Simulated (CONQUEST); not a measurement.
**PbSe (Clausthalite) under changes of volume**

One of the cells (28.671 Å³/atom); the others are scaled copies at fixed shape and fractional positions:

```
Pb Se
1.0
     4.32841    0.00000    0.00000
     0.00000    4.32841    0.00000
     0.00000    0.00000    6.12130
Pb Se
2 2
Direct
  0.00000 0.00000 0.00000
  0.50000 0.50000 0.50000
  0.00000 0.00000 0.50000
  0.50000 0.50000 0.00000
```

| Property | Result |
| --- | --- |
| Program | CONQUEST 1.3 |
| Functional | LDA |
| Potentials or basis | PseudoDojo NC LDA, DZP, grid of 48 × 48 × 60 points |
| k mesh | 6 × 6 × 5 |
| Occupations | fermi-dirac, width 0.05 eV |
| Spin | no spin polarisation |

| volume (Å³/atom) | energy over the lowest point (meV/atom) | pressure (GPa) |
| --- | --- | --- |
| 26.951 | 5.61 | 2.1 |
| 27.524 | 0.44 | 0.8 |
| 28.097 | 0.00 | -0.5 |
| 28.671 | 4.02 | -1.6 |
| 29.244 | ? | ? |
| 29.818 | 21.81 | -3.5 |
| 30.391 | 35.79 | -4.3 |

Problem. What does the run at 29.244 Å³/atom give?

Solution. Energy over the lowest point 11.27 meV/atom; pressure -2.4 GPa.

Worked out: A Birch-Murnaghan fit of order 3 (a polynomial in V^(-2/3)) to the other rows has its minimum at 27.86 Å³/atom with B0 = V·E''(V) = 59 GPa and B' = 4.3. It gives 11.22 meV/atom at 29.244 Å³/atom, against the run's 11.27, and -dE/dV = -2.6 GPa, against -2.4.

Energies are extrapolated to zero smearing.

Caveats: the basis of atomic orbitals isn't converged, which shifts pressures, moduli and gaps; the run breaks the cell's symmetry a little (some runs).

Time and hardware: 7 timed runs behind this (LDA equation of state) took 56 to 62 s of wall time each (median 57 s), on one thread of Intel Xeon Platinum 8375C (Ice Lake). Launch command: `Conquest`. The hosts were shared with other jobs.
